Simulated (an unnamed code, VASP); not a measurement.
# GaAs in two plane-wave programs

Aim: how closely do two programs agree when they are given the same cell, functional and k mesh? The structure shown is the end of the unnamed-code relaxation below.

Main program and level: unnamed code; plane waves, with VASP 6.6.1 beside it; LDA.

### 1. Starting point

It takes space group I-4m2 (No. 119, tetragonal). The conventional cell has a = 4.081 Å, b = 4.081 Å, c = 5.447 Å, α = 90.00°, β = 90.00°, γ = 90.00°. Nearest to Ga lie 4 As at 2.45 Å. As has 4 Ga at 2.45 Å nearest. Farther neighbours are not listed.

### 2. The unnamed code: relaxation, LDA

The unnamed code runs on its PAW soft_1 files.

This run makes the geometry at which the two programs are then compared.

File input.yaml:

```yaml
crystal:
  lattice:
    - [0.0, 2.8857369208, 2.7501160968]
    - [2.8857369208, 0.0, 2.7501160968]
    - [2.8857369208, 2.8857369208, 0.0]
  atoms:
    - { symbol: Ga, position: [0.0, 0.0, 0.0] }
    - { symbol: As, position: [0.75, 0.75, 0.75] }
  conventional_axes: [[-1, 1, 1], [1, -1, 1], [1, 1, -1]]
kpoints:
  mp_grid: { grid: [20, 20, 20] }
hamiltonian:
  xc: lda
  pseudopotentials: { kind: paw, paw: { folder: soft_1 }, xc_functional: pbe }
scf:
  occupations: { method: gaussian, width: 0.02 }
output:
  forces: true
  stress: true
  eigenvalues: true
relax:
  adjacent_minimum: "off"
  f_tol: 0.001
  max_steps: 60
  cell: { stress_tol: 0.01, fix: [a, b, gamma] }
```

On the command line:

```console
$ dft run input.yaml --threads 4 --pin off --max-ram 10240MiB --backend cpu --events-out ev --progress --plain --runs-dir out
```

Numbers of over 12 decimals in the logs are rounded to 6 here.

What it wrote:

```text
Engine: dft, aarch64-unknown-linux-gnu
Pseudopotentials: kind: paw
Pseudopotential: Ga, paw, valence charge 13, recommended cutoff 420 eV (normal), soft_1/Ga.paw
Pseudopotential: As, paw, valence charge 15, recommended cutoff 420 eV (normal), soft_1/As.paw
Functional definition: SPW92
  exchange = slater_x
  correlation = pw_c
Crystal: 2 atoms, lattice volume = 45.803 Å³
Basis set: ecut = 420 eV, 925 PW (Γ)
Bands: 18, of which v1, the nominal top of the filled ones, is band 14 counted from 1 (13 counted from 0)
Symmetry: 8 space group operations
Space group: I-4m2 (ITA 119), of the structure as read, at distance tolerance 3.6e-5 Å
k-points: 641 of 8000 (time reversal used)
Non-local potential: Ga, projectors of the file, l = 0: 2, l = 1: 2, l = 2: 3, l = 3: 1
Non-local potential: As, projectors of the file, l = 0: 2, l = 1: 2, l = 2: 3, l = 3: 1
PAW form: soft (Blöchl's): semilocal exchange-correlation on the pseudo side does not see the compensation charge
PAW frozen core: Ga, regenerated for the run's functional, and the local potential with it (the file was generated under x = pbe(κ = 0.804, μ = 0.219515), c = pbe(β = 0.066725))
PAW frozen core: As, regenerated for the run's functional, and the local potential with it (the file was generated under x = pbe(κ = 0.804, μ = 0.219515), c = pbe(β = 0.066725))
PAW one-centre angular grid: Ga, 590 points (default); XC on 64 Gauss nodes
PAW one-centre angular grid: As, 590 points (default); XC on 64 Gauss nodes
Initial density: superposition of atomic densities (chi_scale 0.1, normalization cell, long waves kept (reshape's long-wave potential 0.00 eV rms))
Initial wavefunctions: pseudopotential atomic-orbital guess
Functional: x = slater, c = lda
SCF iter   1: F=—  HF=-8481.426119 eV  |F-HF|=—  |Δ(HF+E_count)|=         —  Δρ=4.10e-2  dr2=4.76e-1  ethr=3.10e-3  ⟨swp⟩=6.0  Hψ=55613  notcnv=0
preconditioner: auto → none  [insulator: Δε(μ)=0.061 eV  Ē_g=15.682 eV  σ=0.020 eV  W_gap=0.97  n_scr=14 (ndim 8)  ℏωp=23.3 eV  f_vac=0.001  D(μ)=0.00/eV (n_scr^D=0)  ε∞_Penn≈3.2]
SCF iter   2: F=—  HF=-8481.302815 eV  |F-HF|=—  |Δ(HF+E_count)|=   1.23e-1  Δρ=1.68e-2  dr2=7.53e-2  ethr=1.70e-3  ⟨swp⟩=2.0  Hψ=19229  notcnv=0
SCF iter   3: F=—  HF=-8481.284797 eV  |F-HF|=—  |Δ(HF+E_count)|=   1.80e-2  Δρ=5.74e-3  dr2=8.08e-3  ethr=2.69e-4  ⟨swp⟩=2.0  Hψ=19906  notcnv=0
SCF iter   4: F=—  HF=-8481.278330 eV  |F-HF|=—  |Δ(HF+E_count)|=   6.47e-3  Δρ=1.03e-3  dr2=1.69e-4  ethr=2.89e-5  ⟨swp⟩=2.4  Hψ=20277  notcnv=0
SCF iter   5: F=—  HF=-8481.278339 eV  |F-HF|=—  |Δ(HF+E_count)|=   9.48e-6  Δρ=2.03e-4  dr2=2.01e-5  ethr=6.05e-7  ⟨swp⟩=2.0  Hψ=20501  notcnv=0
SCF iter   6: F=—  HF=-8481.278332 eV  |F-HF|=—  |Δ(HF+E_count)|=   7.67e-6  Δρ=6.23e-5  dr2=1.07e-6  ethr=7.18e-8  ⟨swp⟩=2.0  Hψ=20513  notcnv=0
SCF iter   7: F=—  HF=-8481.278331 eV  |F-HF|=—  |Δ(HF+E_count)|=   2.93e-7  Δρ=1.50e-5  dr2=4.07e-8  ethr=3.57e-10  ⟨swp⟩=6.1  Hψ=61000  notcnv=0
SCF iter   8: F=-8481.278331 eV  HF=-8481.278331 eV  |F-HF|=6.54e-9  |Δ(HF+E_count)|=   1.70e-8  Δρ=3.69e-6  dr2=2.83e-9  ethr=1.45e-10  ⟨swp⟩=5.0  Hψ=48449  notcnv=0
SCF 1 converged in 8 iterations: F = -8481.278331 eV  dr2 = 2.83e-9
  greatest PAW one-centre occupation: 0.999 electrons in one spin orbital (limit 2), on the As atom at site 1 (counted from 0), in its partial waves of l = 2
relax step   1: F+E_penalty+E_count = -8481.27833145 eV  Δ(F+E_penalty+E_count) = +0.000e0 eV  max|allowed force component| = 3.903e-18 eV/Å  Δτ_max = 0.0000 Å  P = -2.759 GPa  Ω = 45.803 Å³  fix = [a, b, gamma]  reactions: a -3.679, b -3.679 GPa  (8 SCF iters, dr2 threshold 1.00e-7 eV, accepted)
[...]
relax step   2: F+E_penalty+E_count = -8481.27962063 eV  Δ(F+E_penalty+E_count) = -1.289e-3 eV  max|allowed force component| = 2.927e-18 eV/Å  Δτ_max = 0.0000 Å  P = -2.275 GPa  Ω = 45.437 Å³  energy of the carried Pulay correction = +5.735e-5 eV  fix = [a, b, gamma]  reactions: a -3.334, b -3.334 GPa  (4 SCF iters, dr2 threshold 2.00e-7 eV, accepted)
[...]
relax step   3: F+E_penalty+E_count = -8481.27966905 eV  Δ(F+E_penalty+E_count) = -4.843e-5 eV  max|allowed force component| = 3.036e-18 eV/Å  Δτ_max = 0.0000 Å  P = -2.173 GPa  Ω = 45.362 Å³  energy of the carried Pulay correction = +6.920e-5 eV  fix = [a, b, gamma]  reactions: a -3.260, b -3.260 GPa  (3 SCF iters, dr2 threshold 6.15e-8 eV, accepted)
[...]
relax step   4: F+E_penalty+E_count = -8481.27960084 eV  Δ(F+E_penalty+E_count) = +6.821e-5 eV  max|allowed force component| = 8.674e-19 eV/Å  Δτ_max = 0.0000 Å  P = -2.173 GPa  Ω = 45.362 Å³  fix = [a, b, gamma]  reactions: a -3.260, b -3.260 GPa  stress off target by 8.54e-4 GPa on what of the cell is left free  SCF on the basis re-selected at this cell (its energy is not comparable with the rows above)  (6 SCF iters)
basis re-selected at this cell: Δ(F+E_penalty+E_count) = +6.821e-5 eV, ΔP = -0.000 GPa vs the last step (what re-selecting the basis moved, of the pressure what is left beyond the Pulay correction that the steps carried, after the strain that the cell walked since its last selection, with what the two solves' SCF thresholds leave and, on support functions, any second-order correction that the steps lacked; it is no m [...]
SCF converged after 6 iterations
Free energy (F): -8481.279601 eV
Harris-Foulkes:  -8481.279601 eV  (|F-HF|=1.82e-12)
Internal energy: -8481.279600 eV  (E = F + TS)
E sigma→0 (E₀):  -8481.279600 eV
Entropy (-TS):   -0.000001 eV (-0.001 meV/atom)
Fermi energy:    7.774297 eV
--- Per-component energies (eV) ---
  E_band       = -332.366651
  E_kinetic    = 210.425465
  E_local      = -3670.543067  (includes V_loc(G=0)·N_el)
  E_nonlocal   = -481.286750
  E_hartree    = 2133.541533
  E_xc         = -133.415205
  E_vxc        = -130.575433  (∫ρ·V_xc dr)
  E_paw        = -3847.348564  (= ΣΔE_a)
  E_vpaw       = -527.469683  (= ΣTr[D̂ρ^β])
  E_aug_tail   = -0.000234  (compensation charges beyond the density's cutoff)
  E_ewald      = -2696.456487
  E_core_change = 3.803710  (= ΣΔE_core)
  E_smearing   = -0.000001  (= −TS)
  E_closure    = 0.000000  (closes the sum)
  Σ components = -8481.279601   (vs F -8481.279601, Δ=0.00e0)
--- Forces (eV/Å), atoms counted from 1 ---
  atom   1  Ga    -0.00000000     0.00000000     0.00000000
  atom   2  As    -0.00000000     0.00000000     0.00000000
  max |Σ_I F_I| component: 6.94e-18 eV/Å
--- Stress (GPa, compression-positive) ---
       -3.260032       0.000000       0.000000
        0.000000      -3.260032      -0.000000
        0.000000      -0.000000       0.000854
  P = ⅓ Tr σ = -2.1731 GPa (-21.731 kbar)
--- Band table (eV; the first three rows and the last of 641) ---
  k-point 0: bands = [... 10 lower, -5.1890, 7.4551, 7.4551, 7.7560, 7.7926, 11.1611, 11.3186, 11.3186]
  k-point 1: bands = [... 10 lower, -5.1597, 6.8220, 7.4085, 7.6238, 8.3961, 11.1830, 11.3799, 11.3904]
  k-point 2: bands = [... 10 lower, -5.0726, 5.9541, 7.2817, 7.5166, 8.8562, 11.3028, 11.5423, 11.6222]
  k-point 640: bands = [... 10 lower, -2.5832, 0.9435, 4.6449, 4.6449, 8.7016, 8.7676, 17.5794, 17.5794]
--- Relaxed structure (3 steps of the walk, 3 accepted, 1 SCFs on fresh bases) ---
  F+E_penalty+E_count = -8481.27960084 eV   max|allowed force component| = 8.674e-19 eV/Å   (the final SCF, on the basis selected at the relaxed cell)
  cell:  # Å, volume = 45.3621 Å³
    - [7.348274224268782e-19, 2.8857369208, 2.723641]
    - [2.8857369208, 0, 2.723641]
    - [2.8857369208, 2.8857369208, 7.710651291343493e-19]
  atoms:
    - { symbol: Ga, position: [0, 0, 0] }
    - { symbol: As, position: [0.750000, 0.750000, 0.750000] }
```

It took 50 s on 4 threads of Arm Neoverse V2, shared host; peak memory 0.85 GiB.

### 3. VASP: single point, LDA, pair 1

The same cell, functional (in two slightly different forms), mesh and smearing now go to VASP, with its own data sets.

Lines of VASP's logs that name or quote its potential files are left out.

File INCAR:

```
SYSTEM = GaAs
PREC = Accurate
ENCUT = 500
EDIFF = 1E-06
NELM = 120
ISMEAR = 0
SIGMA = 0.02
LREAL = .FALSE.
ALGO = Normal
GGA = PW92
NBANDS = 15
LORBIT = 11
LWAVE = .FALSE.
LCHARG = .FALSE.
ISIF = 2
LASPH = .TRUE.
GGA_COMPAT = .FALSE.
KPAR = 2
```

File POSCAR:

```
GaAs
1.0
    0.0000000000      2.8857369208      2.7236411488
    2.8857369208      0.0000000000      2.7236411488
    2.8857369208      2.8857369208      0.0000000000
Ga As
1 1
Direct
    0.0000000000      0.0000000000      0.0000000000
    0.7500000000      0.7500000000      0.7500000000
```

File KPOINTS:

```
Automatic mesh
0
Gamma
20 20 20
0 0 0
```

The projector-augmented-wave data sets are Ga_d and As (LDA family, release 64).

On the command line:

```console
$ mpirun -np 2 vasp_std
```

What it wrote:

```text
[banner, memory and clock lines left out]
running    2 mpi-ranks, on    1 nodes
 distrk:  each k-point on    1 cores,    2 groups
 distr:  one band on    1 cores,    1 groups

 POSCAR found type information on POSCAR GaAs
 POSCAR found :  2 types and       2 ions
|                                                                             |
|               ----> ADVICE to this user running VASP <----                  |
|                                                                             |
|     You enforced a specific xc type in the INCAR file but a different       |
|     [... a line on the potential file left out ...]
|     I HOPE YOU KNOW WHAT YOU ARE DOING!                                     |
|                                                                             |

 LDA part: xc-table for (Slater(with rela. corr.)+PW92), standard interpolation
 POSCAR, INCAR and KPOINTS ok, starting setup
 FFT: planning ... GRIDC
 FFT: planning ... GRID_SOFT
 FFT: planning ... GRID
 WAVECAR not read
 entering main loop
       N       E                     dE             d eps       ncg     rms          rms(c)
DAV:   1     0.808094593188E+02    0.80809E+02   -0.88897E+03 19613   0.160E+03
DAV:   2    -0.333405980554E+01   -0.84144E+02   -0.80549E+02 21715   0.312E+02
DAV:   3    -0.973259888212E+01   -0.63985E+01   -0.63730E+01 23668   0.691E+01
DAV:   4    -0.983438784474E+01   -0.10179E+00   -0.10177E+00 23127   0.971E+00
DAV:   5    -0.983591756264E+01   -0.15297E-02   -0.15297E-02 24636   0.106E+00    0.296E+00
DAV:   6    -0.965424750557E+01    0.18167E+00   -0.23029E-01 29947   0.852E+00    0.173E+00
DAV:   7    -0.961477939176E+01    0.39468E-01   -0.62641E-02 27829   0.191E+00    0.523E-01
DAV:   8    -0.961151170841E+01    0.32677E-02   -0.86649E-03 24277   0.107E+00    0.991E-02
DAV:   9    -0.961148822576E+01    0.23483E-04   -0.69385E-04 23699   0.344E-01    0.422E-02
DAV:  10    -0.961149358071E+01   -0.53549E-05   -0.38310E-05 29561   0.623E-02    0.220E-02
DAV:  11    -0.961149831254E+01   -0.47318E-05   -0.64745E-06 22639   0.402E-02    0.216E-03
DAV:  12    -0.961149819904E+01    0.11350E-06   -0.39303E-07 15180   0.959E-03
   1 F= -.96114982E+01 E0= -.96114982E+01  d E =-.641720E-07
```

Parts of OUTCAR (step 3):

```text
ion  position               nearest neighbor table
   1  0.000  0.000  0.000-   2 2.45   2 2.45   2 2.45   2 2.45
   2  0.750  0.750  0.750-   1 2.45   1 2.45   1 2.45   1 2.45

  LATTYP: Found a body centered tetragonal cell.
 ALAT       =     4.0810482908
 C/A-ratio  =     1.3347752610

 Subroutine GETGRP returns: Found  8 space group operations
 (whereof  8 operations were pure point group operations)

The static configuration has the point symmetry D_2d.

 Found    641 irreducible k-points:

   k-points           NKPTS =    641   k-points in BZ     NKDIM =    641   number of bands    NBANDS=     15

   dimension x,y,z NGX =    30 NGY =   30 NGZ =   30
   dimension x,y,z NGXF=    60 NGYF=   60 NGZF=   60

   ENCUT  =  500.0 eV  36.75 Ry    6.06 a.u.   7.23  7.23  7.44*2*pi/ulx,y,z

   NELECT =      18.0000    total number of electrons

 k-points in reciprocal lattice and weights: Automatic mesh
   0.00000000  0.00000000  0.00000000       0.000
   0.05000000  0.00000000  0.00000000       0.001
   0.10000000 -0.00000000  0.00000000       0.001
   0.15000000  0.00000000  0.00000000       0.001
   0.20000000 -0.00000000  0.00000000       0.001
   0.25000000  0.00000000  0.00000000       0.001
   0.30000000  0.00000000  0.00000000       0.001
   0.35000000 -0.00000000  0.00000000       0.001
   0.40000000  0.00000000  0.00000000       0.001
[...]
-0.30000000  0.20000000  0.50000000       0.001
  -0.25000000  0.25000000  0.50000000       0.000

 average (electrostatic) potential at core
       1 -67.5638       2 -53.8299

 E-fermi :   4.0040

 k-point     1 :       0.0000    0.0000    0.0000
  band No.  band energies     occupation
    ...
      5     -11.0807      2.00000
      6      -8.9630      2.00000
      7       3.6638      2.00000
      8       3.6638      2.00000
      9       3.9651      1.99405
     10       4.0429      0.00595
     11       7.3570      0.00000
     12       7.5148      0.00000
     13       7.5148      0.00000
     14      11.1072      0.00000
    ...

 k-point     2 :       0.0500    0.0000    0.0000
  band No.  band energies     occupation
    ...
      5     -11.0807      2.00000
      6      -8.9337      2.00000
      7       3.0448      2.00000
      8       3.6171      2.00000
      9       3.8338      2.00000
     10       4.6303      0.00000
     11       7.3797      0.00000
     12       7.5763      0.00000
     13       7.5873      0.00000
     14      11.2901      0.00000
    ...

 k-point     3 :       0.1000   -0.0000    0.0000
  band No.  band energies     occupation
    ...
      5     -11.0806      2.00000
      6      -8.8466      2.00000
      7       2.1762      2.00000
      8       3.4899      2.00000
      9       3.7253      2.00000
     10       5.0885      0.00000
     11       7.5017      0.00000
     12       7.7389      0.00000
     13       7.8215      0.00000
     14      11.7668      0.00000
    ...

  Total       -0.8575165     -0.8575165      0.0626730      0.0000000      0.0000000      0.0000000
  in kB      -30.2872400    -30.2872400      2.2135910      0.0000000      0.0000000      0.0000000
  external PRESSURE =     -19.4536297 kB  Pullay stress =       0.0000000 kB

  energy-cutoff  :      500.00
  volume of cell :       45.36
      direct lattice vectors                 reciprocal lattice vectors
     0.000000000  2.885736921  2.723641149    -0.173265968  0.173265968  0.183577782
     2.885736921  0.000000000  2.723641149     0.173265968 -0.173265968  0.183577782
     2.885736921  2.885736921  0.000000000     0.173265968  0.173265968 -0.183577782

 POSITION                                       TOTAL-FORCE (eV/Angst)
 -----------------------------------------------------------------------------------
      0.00000      0.00000      0.00000        -0.000000     -0.000000     -0.000000
      4.32861      4.32861      4.08546         0.000000      0.000000      0.000000
 -----------------------------------------------------------------------------------
    total drift:                                0.000001      0.000001     -0.000001

  FREE ENERGIE OF THE ION-ELECTRON SYSTEM (eV)
  ---------------------------------------------------
  free  energy   TOTEN  =        -9.6114981990 eV

  energy  without entropy=       -9.6114981349  energy(sigma->0) =       -9.61149817

 total charge
# of ion       s       p       d       tot
------------------------------------------
    1        0.896   0.798   9.992  11.686
    2        1.220   1.587   0.031   2.838
--------------------------------------------------
tot          2.116   2.385  10.023  14.525

[... 3 further parts left out ...]
```

The run ends at a pressure of -1.95 GPa.

(Part 1 of 2 ends here.)

[Lines on the potential files, build, host, timing and source positions are cut from VASP's logs without a mark.]

[Logs are printed without paths, hosts, clocks, repeated set-up lines and the standing remarks that a program may print on its own settings, such as how far it seeks lower states.]

[Hosts, paths, dates, database ids (printed as entryN), source tags and the programs' standing remarks are cut or masked in the printed files.]

[VASP runs that did not converge can be left out without a line of their own.]
